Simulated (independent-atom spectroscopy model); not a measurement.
Simulated survey. Each area is atoms × Dirac-Hartree-Slater cross section × dipole angular factor (unpolarised light) × TPP-2M mean free path, with flat transmission and tabulated elemental binding energies, so there are no chemical shifts. The TPP-2M gap parameter is set to 0, which shortens the paths if the solid is an insulator. At this photon energy non-dipole terms are ignored and TPP-2M is extrapolated. Listed are full shells bound by more than 14 eV, with kinetic energy above 150 eV and area above 1 % of the strongest (a doublet is listed only if both partners pass the cuts on binding and kinetic energy, and then whole if its stronger partner passes 1 %); Auger lines and the 2s levels of N, O and F are left out, and shallow levels are bands in real solids. Conditions: photon energy 5414.7 eV, 45° between source and analyser; density 3.947 g/cm³.

Problem. Every element of the compound shows at least one peak. Which elements are present, and in what ratio?

```
binding energy (eV)  relative intensity
               18.7                 2.1
               63.5                 2.9
              100.0                15.0
              103.5                 8.1
              159.5                16.7
              532.0                26.3
             1070.8                43.3
             1116.4               100.0
             1143.2                53.8
             1299.0                90.3
```

In this model the signal per atom, relative to the largest, is 1.00 for the peak at 1116.4, 0.433 for the peak at 1070.8, 0.131 for the peak at 532.0.

Solution. NaGaO₂. Assignments: 18.7 Ga 3d, 63.5 Na 2s, 100.0 Ga 3p3/2, 103.5 Ga 3p1/2, 159.5 Ga 3s, 532.0 O 1s, 1070.8 Na 1s, 1116.4 Ga 2p3/2, 1143.2 Ga 2p1/2, 1299.0 Ga 2s. Intensity over signal per atom gives Ga 100.0/1.00 ≈ 100, Na 43.3/0.433 ≈ 100, O 26.3/0.131 ≈ 200, in the ratio 1 : 1 : 2.
